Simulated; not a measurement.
# Cu3Pt (Pm-3m): reference runs

Reference runs on Cu3Pt: the cell as given and a disturbed copy.

Everything below comes from runs of the program. Logs are shortened: lines on timing, memory, paths and dates and some standing lists are left out, and cuts for length are marked.

## (1) Starting point

It takes space group Pm-3m (No. 221, cubic). Conventional cell: a = 3.710 Å, b = 3.710 Å, c = 3.710 Å, α = 90.00°, β = 90.00°, γ = 90.00°. Pt (site symmetry m-3m) is surrounded by 12 Cu at 2.62 Å. Around Cu (site symmetry 4/mmm) lie 4 Pt at 2.62 Å and 8 Cu at 2.62 Å.

## (2) Single point, PBE

The input, input.yaml:

```yaml
crystal:
  lattice:
    - [3.71, 0.0, 0.0]
    - [0.0, 3.71, 0.0]
    - [0.0, 0.0, 3.71]
  atoms:
    - { symbol: Pt, position: [0.0, 0.0, 0.0] }
    - { symbol: Cu, position: [0.5, 0.5, 0.0] }
    - { symbol: Cu, position: [0.5, 0.0, 0.5] }
    - { symbol: Cu, position: [0.0, 0.5, 0.5] }
kpoints:
  mp_grid: { grid: [7, 7, 7] }
scf:
  occupations: { method: fermi_dirac, width: 0.05 }
hamiltonian:
  xc: pbe
  pseudopotentials: { kind: all_electron, lapw: { basis_error: 0.001 } }
output:
  forces: true
  stress: true
  eigenvalues: true
  populations: true
```

Potentials or basis: all-electron LAPW, scalar-relativistic.

Run with:

```bash
$ dft run input.yaml --threads 2 --pin off --max-ram 6144MiB --backend cpu --events-out ev --progress --plain --runs-dir out
```

The log of the run:

```text
Warning: RAYON_NUM_THREADS=2 ignored (pool sized by the plan → 2); use --threads N
Pt: projections on atomic orbitals take those of the free atom 1s2 2s2 2p6 3s2 3p6 3d10 4s2 4p6 4d10 4f14 5s2 5p6 5d9 6s1, of charge +0.00 (hamiltonian.pseudopotentials.projection_atoms)
Cu: projections on atomic orbitals take those of the free atom 1s2 2s2 2p6 3s2 3p6 3d10 4s1, of charge +0.00 (hamiltonian.pseudopotentials.projection_atoms)
LAPW: plane waves up to 8.760 Å⁻¹, error target 1.0e-3 eV per atom; small_component_spin mean_spin; Cu in spheres of 1.282 Å, 19 of its electrons in bands, Dirac shells []; Pt in spheres of 1.341 Å, 42 of its electrons in bands, Dirac shells [] (how accurate: hamiltonian.pseudopotentials.lapw.basis_error, Limitations)
Engine: dft, x86_64-unknown-linux-gnu
Pseudopotentials: kind: all_electron
Pseudopotential: Pt, LAPW, valence charge 42, lapw/all_electron/scalar/gaussian/Pt, Koelling and Harmon's equation, gaussian nucleus
Pseudopotential: Cu, LAPW, valence charge 19, lapw/all_electron/scalar/gaussian/Cu, Koelling and Harmon's equation, gaussian nucleus
Functional definition: PBE
  parameter kappa = 0.804
  parameter beta = 0.06672455060314922
  exchange = pbe_x(kappa = kappa, mu = beta*pi^2/3)
  correlation = pbe_c(beta = beta)
Crystal: 4 atoms, lattice volume = 51.065 Å³
Basis set: ecut = 292.3504306827428 eV, 587 PW (Γ), exchange–correlation at level 2
Bands: 60, of which v1, the nominal top of the filled ones, is band 50 counted from 1 (49 counted from 0)
Symmetry: 48 space group operations
Space group: Pm-3m (ITA 221), of the structure as read, at distance tolerance 3.7e-5 Å
k-points: 20 of 343
Non-local potential: Pt, projectors of the file, none
Non-local potential: Cu, projectors of the file, none
Initial density: superposition of atomic densities (chi_scale 0.1, normalization cell, long waves kept (reshape's long-wave potential 0.00 eV rms))
Initial wavefunctions: plane waves of lowest kinetic energy (no species holds an atomic orbital)
Functional: x = pbe(κ = 0.804, μ = 0.2195149727645171), c = pbe(β = 0.06672455060314922)
iter 1 solved again at ethr=1.09e-3 eV; its pass at ethr=1.00e-1 eV (dr2=1.08e0 eV) is discarded
SCF iter   1: F=—  HF=-636063.738583 eV  |F-HF|=—  |Δ(HF+E_count)|=         —  Δρ=4.87e-2  dr2=1.09e0  ethr=1.09e-3  ⟨swp⟩=2.0  Hψ=7902  notcnv=0
preconditioner: auto → Kerker (q_TF=auto, 3.047 Å⁻¹)  [metal: Δε(μ)=0.103 eV  Ē_g=10.956 eV  σ=0.050 eV  W_gap=0.42  n_scr=26 (ndim 8)  ℏωp=34.1 eV  f_vac=0.000  D(μ)=2.89/eV (n_scr^D=26)]
SCF iter   2: F=—  HF=-636068.640542 eV  |F-HF|=—  |Δ(HF+E_count)|=    4.90e0  Δρ=5.71e-2  dr2=2.88e0  ethr=1.09e-3  ⟨swp⟩=3.0  Hψ=4026  notcnv=0  recentre
preconditioner: auto → Resta (q_TF=auto, 3.047 Å⁻¹)  ε∞=7.4  [insulator: Δε(μ)=0.256 eV  Ē_g=13.464 eV  σ=0.050 eV  W_gap=0.78  n_scr=26 (ndim 8)  ℏωp=34.1 eV  f_vac=0.000  D(μ)=0.66/eV (n_scr^D=0)  ε∞_Penn≈7.4]
iter 3 solved again at ethr=7.41e-5 eV; its pass at ethr=1.09e-3 eV (dr2=7.34e-2 eV) is discarded
SCF iter   3: F=—  HF=-636060.788242 eV  |F-HF|=—  |Δ(HF+E_count)|=    7.85e0  Δρ=1.20e-2  dr2=7.34e-2  ethr=7.41e-5  ⟨swp⟩=2.0  Hψ=6128  notcnv=0
SCF iter   4: F=—  HF=-636060.749946 eV  |F-HF|=—  |Δ(HF+E_count)|=   3.83e-2  Δρ=8.34e-3  dr2=3.25e-2  ethr=7.41e-5  ⟨swp⟩=2.0  Hψ=3435  notcnv=0
SCF iter   5: F=—  HF=-636060.734707 eV  |F-HF|=—  |Δ(HF+E_count)|=   1.52e-2  Δρ=3.70e-3  dr2=9.21e-3  ethr=3.28e-5  ⟨swp⟩=2.0  Hψ=3381  notcnv=0
SCF iter   6: F=—  HF=-636060.738127 eV  |F-HF|=—  |Δ(HF+E_count)|=   3.42e-3  Δρ=2.28e-3  dr2=4.07e-3  ethr=9.31e-6  ⟨swp⟩=2.0  Hψ=3489  notcnv=0  recentre
SCF iter   7: F=—  HF=-636060.735404 eV  |F-HF|=—  |Δ(HF+E_count)|=   2.72e-3  Δρ=2.12e-3  dr2=3.79e-3  ethr=4.12e-6  ⟨swp⟩=2.0  Hψ=3442  notcnv=0
SCF iter   8: F=—  HF=-636060.734207 eV  |F-HF|=—  |Δ(HF+E_count)|=   1.20e-3  Δρ=7.53e-4  dr2=5.26e-4  ethr=3.83e-6  ⟨swp⟩=2.0  Hψ=3352  notcnv=0
SCF iter   9: F=—  HF=-636060.733889 eV  |F-HF|=—  |Δ(HF+E_count)|=   3.18e-4  Δρ=8.28e-5  dr2=5.43e-6  ethr=5.32e-7  ⟨swp⟩=2.0  Hψ=3452  notcnv=0
SCF iter  10: F=—  HF=-636060.733884 eV  |F-HF|=—  |Δ(HF+E_count)|=   4.79e-6  Δρ=1.06e-5  dr2=5.21e-8  ethr=5.48e-9  ⟨swp⟩=2.0  Hψ=3452  notcnv=0
SCF iter  11: F=-636060.733884 eV  HF=-636060.733884 eV  |F-HF|=2.44e-9  |Δ(HF+E_count)|=   3.42e-8  Δρ=1.77e-6  dr2=2.70e-9  ethr=5.26e-11  ⟨swp⟩=2.0  Hψ=3452  notcnv=0
SCF 1 converged in 11 iterations: F = -636060.733884 eV  dr2 = 2.70e-9
SCF converged after 11 iterations
Free energy (F): -636060.733884 eV
Harris-Foulkes:  -636060.733884 eV  (|F-HF|=2.44e-9)
Internal energy: -636060.715846 eV  (E = F + TS)
E sigma→0 (E₀):  -636060.724865 eV
Entropy (-TS):   -0.018038 eV (-4.509 meV/atom)
Fermi energy:    19.688186 eV
--- Per-component energies (eV) ---
  E_band       = -4560.228438
  E_kinetic    = 706316.039551
  E_xc         = -15216.809711
  E_electrostatic = -1327159.945686  (all electrons and nuclei)
  E_smearing   = -0.018038  (= −TS)
  E_closure    = 0.000000  (closes the sum)
  E_atoms      = -636042.815201  (free atoms, spherical and without spin; not in F)
  Σ components = -636060.733884   (vs F -636060.733884, Δ=0.00e0)
  Basis errors (estimates in eV, not in F): energy 2.2e-4 per atom: plane waves 2.0e-4 (1.0e-4 summed), levels above the bands 4.2e-120, relativity 2.4e-8, radial functions 2.3e-5, core shells 2.9e-7; eigenvalues (radial functions only) 8.5e-7; not estimated: angular momenta, meshes, grids; target (lapw.basis_error) 1.0e-3; muffin-tin radii Cu 1.282 Å, Pt 1.341 Å
--- Forces (eV/Å), atoms counted from 1 ---
  atom   1  Pt    -0.00000000     0.00000000    -0.00000000
  atom   2  Cu    -0.00000000    -0.00000000     0.00000000
  atom   3  Cu     0.00000000    -0.00000000    -0.00000000
  atom   4  Cu     0.00000000    -0.00000000     0.00000000
  max |Σ_I F_I| component: 7.10e-30 eV/Å
--- Stress (GPa, compression-positive) ---
        2.703746       0.000000       0.000000
        0.000000       2.703746      -0.000000
        0.000000      -0.000000       2.703746
  P = ⅓ Tr σ = 2.7037 GPa (27.037 kbar)
--- Band table (eV; the first three rows and the last of 20) ---
  k-point 0: bands = ["-283.0045", "-283.0045", "-283.0045", "-282.9921", "-282.9921", "-92.4816", "-92.4721", "-92.4721", "-78.2077", "-49.8841", "-49.8841", "-49.8841", "-49.8478", "-49.8478", "-49.8478", "-49.8303", "-49.8303", "-49.8303", "-46.7441", "-46.7355", "-46.7355", "-46.7355", "-46.7284", "-46.7284", "-46.7284", "-32.4418", "-32.4418", "-32.4418", "10.4396", "14.2479", "14.2479", "15.1173", "15.1173", "15.1173", "15.3357", "17.0116", "17.0116", "17.0116", "17.9021", "17.9021", "18.3536", "18.4913", "18.4913", "18.4913", "19.0136", "19.0136", "19.5737", "19.5737", "19.5737", "21.5224", "21.5224", "21.5224", "26.7995", "28.5020", "28.5020", "31.2876", "31.2876", "31.2876", "33.7206", "33.7206"]
  k-point 1: bands = ["-283.0045", "-283.0045", "-283.0045", "-282.9921", "-282.9921", "-92.4812", "-92.4725", "-92.4721", "-78.2077", "-49.8826", "-49.8826", "-49.8815", "-49.8482", "-49.8482", "-49.8479", "-49.8330", "-49.8314", "-49.8314", "-46.7441", "-46.7355", "-46.7355", "-46.7355", "-46.7284", "-46.7284", "-46.7284", "-32.4434", "-32.4418", "-32.4418", "10.6940", "14.3556", "14.3670", "15.1898", "15.2051", "15.2051", "15.4027", "16.9293", "17.0754", "17.0754", "17.8330", "17.9246", "18.2235", "18.2235", "18.2883", "18.4915", "18.8461", "18.9290", "19.0772", "19.0772", "19.5645", "20.4311", "22.3570", "22.3570", "27.2682", "28.2571", "29.6146", "31.1260", "31.1260", "31.1404", "32.5254", "33.3262"]
  k-point 2: bands = ["-283.0045", "-283.0045", "-283.0045", "-282.9921", "-282.9921", "-92.4801", "-92.4736", "-92.4721", "-78.2076", "-49.8789", "-49.8789", "-49.8742", "-49.8494", "-49.8494", "-49.8480", "-49.8405", "-49.8338", "-49.8338", "-46.7441", "-46.7356", "-46.7355", "-46.7355", "-46.7284", "-46.7284", "-46.7284", "-32.4469", "-32.4419", "-32.4419", "11.4245", "14.4496", "14.6699", "15.3856", "15.4648", "15.4648", "15.6253", "16.7104", "17.2632", "17.2632", "17.5104", "17.5104", "17.6474", "17.9674", "18.0978", "18.2156", "18.4918", "18.4946", "18.4946", "18.7496", "18.9407", "19.5449", "23.9226", "23.9226", "27.6080", "27.7420", "29.7600", "29.7600", "30.4402", "30.9247", "32.7719", "34.0337"]
  k-point 19: bands = ["-283.0045", "-283.0045", "-283.0045", "-282.9921", "-282.9921", "-92.4756", "-92.4751", "-92.4751", "-78.2075", "-49.9021", "-49.8735", "-49.8733", "-49.8733", "-49.8383", "-49.8383", "-49.8302", "-49.8302", "-49.8301", "-46.7441", "-46.7355", "-46.7355", "-46.7355", "-46.7284", "-46.7284", "-46.7284", "-32.4476", "-32.4474", "-32.4474", "14.1287", "14.2481", "14.2481", "14.8999", "16.6789", "16.6789", "16.9040", "17.0209", "17.0209", "17.0447", "17.0447", "17.1115", "17.9242", "17.9552", "17.9552", "18.3681", "18.4503", "18.7021", "18.7021", "18.9189", "18.9189", "19.9538", "20.1060", "20.1060", "23.8861", "25.2397", "25.2397", "25.9599", "37.7186", "37.7186", "38.1063", "38.5390"]
--- Löwdin populations: 4 sites ---
  site symbol       q [e]
     0     Pt     78.2902
     1     Cu     28.7254
     2     Cu     28.7254
     3     Cu     28.7254
  spilling = 0.003234 (of n_electrons = 165.000000)
```

It took 5.1 s on 2 threads of AMD EPYC 9R45 (Zen 5), shared host; peak memory 0.5 GiB.

Results:

```
Free energy            : -636060.7339 eV
Pressure               : 2.7 GPa
Band gap on the k mesh : none (metal or under the smearing width)
```

The run has no spin-orbit coupling, so splittings on Pt are missing.

## (3) Equation of state, PBE

Potentials or basis: all-electron LAPW, scalar-relativistic.

This step only gathers the single runs of the series.

Results:

```yaml
Equilibrium_volume: 12.97 Å³/atom
Bulk_modulus: 168 GPa
Pressure_derivative_of_the_bulk_modulus: 5.1
```

Energy against volume, from the lowest point:
| volume (Å³/atom) | energy (meV/atom) |
| --- | --- |
| 12.000 | 43.95 |
| 12.256 | 22.70 |
| 12.511 | 8.84 |
| 12.766 | 1.52 |
| 13.022 | 0.00 |
| 13.277 | 3.62 |
| 13.532 | 11.78 |

## (4) Single point, PBE (atoms moved at random, drawn with an rms of 0.05 Å)

input.yaml: that of step 2 with these lines changed.

```diff
@@ -6,6 +6,6 @@
   atoms:
-    - { symbol: Pt, position: [0.0, 0.0, 0.0] }
-    - { symbol: Cu, position: [0.5, 0.5, 0.0] }
-    - { symbol: Cu, position: [0.5, 0.0, 0.5] }
-    - { symbol: Cu, position: [0.0, 0.5, 0.5] }
+    - { symbol: Pt, position: [0.008713, -0.006233, -0.007631] }
+    - { symbol: Cu, position: [0.503091, 0.504309, 0.005505] }
+    - { symbol: Cu, position: [0.487351, 0.005967, 0.503761] }
+    - { symbol: Cu, position: [0.010867, 0.504933, 0.524035] }
 kpoints:
```

Potentials or basis: all-electron LAPW, scalar-relativistic.

Run with:

```bash
$ dft run input.yaml --threads 2 --pin off --max-ram 6144MiB --backend cpu --events-out ev --progress --plain --runs-dir out
```

The log of the run:

```text
Warning: RAYON_NUM_THREADS=2 ignored (pool sized by the plan → 2); use --threads N
Pt: projections on atomic orbitals take those of the free atom 1s2 2s2 2p6 3s2 3p6 3d10 4s2 4p6 4d10 4f14 5s2 5p6 5d9 6s1, of charge +0.00 (hamiltonian.pseudopotentials.projection_atoms)
Cu: projections on atomic orbitals take those of the free atom 1s2 2s2 2p6 3s2 3p6 3d10 4s1, of charge +0.00 (hamiltonian.pseudopotentials.projection_atoms)
LAPW: plane waves up to 9.222 Å⁻¹, error target 1.0e-3 eV per atom; small_component_spin mean_spin; Cu in spheres of 1.227 Å, 19 of its electrons in bands, Dirac shells []; Pt in spheres of 1.285 Å, 42 of its electrons in bands, Dirac shells [] (how accurate: hamiltonian.pseudopotentials.lapw.basis_error, Limitations)
[... 9 set-up lines as earlier in the session ...]
Crystal: 4 atoms, lattice volume = 51.065 Å³
[... 41 lines left out ...]
  E_smearing   = -0.018268  (= −TS)
  E_closure    = 0.000000  (closes the sum)
  E_atoms      = -636042.815201  (free atoms, spherical and without spin; not in F)
  Σ components = -636060.645422   (vs F -636060.645422, Δ=0.00e0)
  Basis errors (estimates in eV, not in F): energy 2.6e-4 per atom: plane waves 2.4e-4 (1.3e-4 summed), levels above the bands 1.8e-120, relativity 4.2e-8, radial functions 2.4e-5, core shells 1.1e-6; eigenvalues (radial functions only) 7.6e-7; not estimated: angular momenta, meshes, grids; target (lapw.basis_error) 1.0e-3; muffin-tin radii Cu 1.227 Å, Pt 1.285 Å
--- Forces (eV/Å), atoms counted from 1 ---
  atom   1  Pt    -0.57892656     0.46997370     0.92134108
  atom   2  Cu     0.21851304    -0.20762088     0.17178697
  atom   3  Cu     0.65715406    -0.01428228    -0.26476620
  atom   4  Cu    -0.29673953    -0.24807126    -0.82836283
  max |Σ_I F_I| component: 1.01e-6 eV/Å
--- Stress (GPa, compression-positive) ---
        3.492948      -0.071651      -0.338710
       -0.071651       4.088196       0.522244
       -0.338710       0.522244       3.888229
  P = ⅓ Tr σ = 3.8231 GPa (38.231 kbar)
--- Band table (eV; the first three rows and the last of 172) ---
  k-point 0: bands = ["-283.0080", "-283.0075", "-283.0066", "-282.9962", "-282.9945", "-92.4849", "-92.4746", "-92.4700", "-78.2134", "-49.8877", "-49.8873", "-49.8843", "-49.8530", "-49.8503", "-49.8464", "-49.8316", "-49.8305", "-49.8298", "-46.7471", "-46.7395", "-46.7390", "-46.7381", "-46.7326", "-46.7318", "-46.7311", "-32.4534", "-32.4493", "-32.4461", "10.4380", "14.2289", "14.2396", "15.0909", "15.1065", "15.1156", "15.3334", "16.9937", "17.0094", "17.0168", "17.8860", "17.8978", "18.3416", "18.4791", "18.4883", "18.4897", "18.9797", "19.0096", "19.5508", "19.5585", "19.5676", "21.5388", "21.5522", "21.5840", "26.7838", "28.4493", "28.4754", "31.3143", "31.3470", "31.3927", "33.7414", "33.7586"]
  k-point 1: bands = ["-283.0080", "-283.0075", "-283.0066", "-282.9962", "-282.9945", "-92.4846", "-92.4745", "-92.4703", "-78.2134", "-49.8864", "-49.8859", "-49.8819", "-49.8529", "-49.8502", "-49.8466", "-49.8336", "-49.8319", "-49.8315", "-46.7471", "-46.7395", "-46.7390", "-46.7381", "-46.7326", "-46.7318", "-46.7311", "-32.4540", "-32.4500", "-32.4464", "10.6919", "14.3374", "14.3564", "15.1636", "15.1884", "15.2036", "15.4003", "16.9300", "17.0605", "17.0715", "17.8235", "17.9053", "18.2161", "18.2206", "18.2821", "18.4791", "18.7995", "18.9154", "19.0827", "19.1007", "19.5587", "20.4827", "22.3651", "22.3737", "27.2594", "28.2242", "29.5689", "31.1504", "31.1735", "31.2362", "32.5471", "33.3437"]
  k-point 2: bands = ["-283.0080", "-283.0075", "-283.0066", "-282.9962", "-282.9945", "-92.4840", "-92.4744", "-92.4711", "-78.2134", "-49.8835", "-49.8824", "-49.8749", "-49.8529", "-49.8497", "-49.8474", "-49.8405", "-49.8356", "-49.8342", "-46.7471", "-46.7395", "-46.7390", "-46.7381", "-46.7326", "-46.7318", "-46.7311", "-32.4562", "-32.4510", "-32.4468", "11.4205", "14.4388", "14.6544", "15.3568", "15.4328", "15.4554", "15.6231", "16.7148", "17.2337", "17.2460", "17.4772", "17.5256", "17.6583", "17.9397", "18.0706", "18.2094", "18.4268", "18.5129", "18.5562", "18.7551", "19.0209", "19.5424", "23.9204", "23.9245", "27.5951", "27.7177", "29.7859", "29.7989", "30.4484", "30.9608", "32.7600", "34.0500"]
  k-point 171: bands = ["-283.0080", "-283.0075", "-283.0066", "-282.9962", "-282.9945", "-92.4823", "-92.4765", "-92.4707", "-78.2134", "-49.8843", "-49.8713", "-49.8668", "-49.8631", "-49.8584", "-49.8472", "-49.8403", "-49.8372", "-49.8333", "-46.7471", "-46.7395", "-46.7390", "-46.7381", "-46.7326", "-46.7318", "-46.7311", "-32.4560", "-32.4537", "-32.4493", "12.8976", "14.1650", "15.1852", "15.5441", "15.6675", "15.9228", "16.1581", "16.4703", "16.6447", "16.8353", "17.0070", "17.2336", "17.4125", "17.6591", "17.7894", "17.8253", "18.2070", "18.2849", "18.4673", "18.6504", "18.7961", "19.1597", "24.0817", "24.4478", "25.6811", "26.1110", "30.2034", "30.6003", "31.7322", "32.2778", "32.5720", "33.9803"]
--- Löwdin populations: 4 sites ---
  site symbol       q [e]
     0     Pt     78.2903
     1     Cu     28.7261
     2     Cu     28.7252
     3     Cu     28.7251
  spilling = 0.003232 (of n_electrons = 165.000000)
```

Run time: 83 s. Hardware: 2 threads of AMD EPYC 9R45 (Zen 5), shared host; peak memory 1.4 GiB.

Results:

```
Free energy            : -636060.6454 eV
Pressure               : 3.8 GPa
Largest force          : 1.185 eV/Å
Band gap on the k mesh : none (metal or under the smearing width)
```

Forces on the atoms (eV/Å):
```
Pt  -0.579  0.470  0.921
Cu   0.219 -0.208  0.172
Cu   0.657 -0.014 -0.265
Cu  -0.297 -0.248 -0.828
```

Levels at points of the mesh, in eV from the Fermi level:
```tsv
k point	band 46	band 47	band 48	band 49	band 50	band 51	band 52	band 53
(0.00, 0.00, 0.00)	-0.68	-0.14	-0.14	-0.13	1.85	1.86	1.89	7.09
```

## (5) Overview

| task | cell | cutoff (eV) | gap on the mesh (eV) | pressure (GPa) |
| --- | --- | --- | --- | --- |
| single point | as given | 292 | none | 2.7 |
| equation of state | as given | - | - | - |
| single point | atoms moved at random, drawn with an rms of 0.05 Å | 324 | none | 3.8 |

Alike in all rows: level PBE; potentials or basis all-electron LAPW, scalar-relativistic; no spin polarisation; k mesh 7 × 7 × 7; smearing fermi-dirac 0.05 eV; basis error allowed 0.001 eV/atom.

Compare energies only between runs with the same functional and basis.
